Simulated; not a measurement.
Set up this calculation, as the native input.

- Task: single point
- Functional: PBE
- Potentials or basis: all-electron LAPW, scalar-relativistic
- Cutoff: 244 eV (chosen from the basis error)
- Basis error allowed: 0.001 eV/atom
- k mesh: 9 × 9 × 8
- Occupations: fermi-dirac, width 0.05 eV
- Spin: no spin polarisation
- Hubbard terms: Ti d U = 3 eV
- Start of the occupations: auto
- Double counting: fll
- Hubbard projectors: ortho-atomic

The system is TiS.

```xyz
2
Lattice="3.2672 0.0000 0.0000 -1.6336 2.8295 0.0000 0.0000 0.0000 3.2171" Properties=species:S:1:pos:R:3 pbc="T T T"
Ti    1.6336    0.9432    0.0000
S     0.0000    0.0000    1.6085
```

The cell comes from a database or a generator and needn't be the stable form of this composition.

The input as run:

input.yaml

```yaml
crystal:
  lattice: { a: 3.2671707815, b: 3.2671707815, c: 3.21706211, alpha: 90.0, beta: 90.0, gamma: 120.0000000006 }
  atoms:
    - { symbol: Ti, position: [0.6666666667, 0.3333333333, 0.0] }
    - { symbol: S, position: [0.0, 0.0, 0.5] }
kpoints:
  mp_grid: { grid: [9, 9, 8] }
scf:
  occupations: { method: fermi_dirac, width: 0.05 }
hamiltonian:
  xc: pbe
  pseudopotentials: { kind: all_electron, lapw: { basis_error: 0.001 } }
  hubbard:
    sites: [{ species: Ti, l: d, u_eff: 3 }]
    double_counting: fll
    projectors: ortho-atomic
output:
  forces: true
  stress: true
  eigenvalues: true
  hubbard: {}
```

Potentials or basis: all-electron LAPW, scalar-relativistic.

The run is started by

```console
$ dft run input.yaml --threads 1 --pin off --max-ram 2560MiB --backend cpu --events-out ev --progress --plain --runs-dir out
```

Results of the run:

| Property | Result |
| --- | --- |
| Pressure | 4.3 GPa |
| Band gap on the k mesh | none (metal or under the smearing width) |

Caveat: U is the effective U less J, on atomic orbitals that reach past the spheres; U without spin polarisation on a metal has little footing.

Wall time 24 s on 1 thread of Intel(R) Xeon(R) Platinum 8375C CPU @ 2.90GHz (Ice Lake), with other jobs on the host, peak memory 0.35 GiB.
